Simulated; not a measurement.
TePd:

```
Te Pd
1.0
     4.15210    0.00000    0.00000
    -2.07605    3.59582    0.00000
     0.00000    0.00000    5.67190
Te Pd
2 2
Direct
  0.66667 0.33333 0.75000
  0.33333 0.66667 0.25000
  0.00000 0.00000 0.50000
  0.00000 0.00000 0.00000
```

| Property | Result |
| --- | --- |
| Program | unnamed code |
| Task | single point |
| Functional | PBEsol |
| Potentials or basis | all-electron LAPW, scalar-relativistic |
| Cutoff | 256 eV (chosen from the basis error) |
| Basis error allowed | 0.001 eV/atom |
| k mesh | 7 × 7 × 5 |
| Occupations | fermi-dirac, width 0.05 eV |
| Spin | no spin polarisation |

On this cell: pressure -0.7 GPa; largest force under 0.003 eV/Å; band gap on the k mesh none (metal or under the smearing width).

The same run follows on a disturbed copy (atoms moved at random, drawn with an rms of 0.05 Å):

```
Te Pd
1.0
     4.15210    0.00000    0.00000
    -2.07605    3.59582    0.00000
     0.00000    0.00000    5.67190
Te Pd
2 2
Cartesian
  2.0794 1.2128 4.2479
  0.0072 2.4001 1.3812
  0.0391 0.0422 2.8856
  -0.0661 0.0167 0.0029
```

What does the disturbed cell give?

The energy (extrapolated to zero smearing) moves by +6.3 meV/atom; pressure -0.5 GPa; largest force 0.426 eV/Å; band gap on the k mesh none (metal or under the smearing width).

Forces on the atoms (eV/Å):
```
Te  -0.036  0.077  0.031
Te  -0.125  0.075  0.242
Pd  -0.055 -0.103 -0.410
Pd   0.216 -0.050  0.137
```

Stress tensor (GPa, compression positive):
```
-0.06  0.18  0.01
 0.18 -0.23 -0.01
 0.01 -0.01 -1.12
```

Cost: of two timed runs behind this (PBEsol single point; inputs of 4 atoms), the shorter took 30 s of wall time and the longer 3.8 min, on 2 threads of Intel Xeon at 2.5 GHz (Skylake/Cascade Lake). Launch command: `dft run input.yaml --threads 2 --pin off --max-ram 8192MiB --backend cpu --events-out ev --progress --plain --runs-dir out`. The hosts were shared with other jobs. The program was a development build.
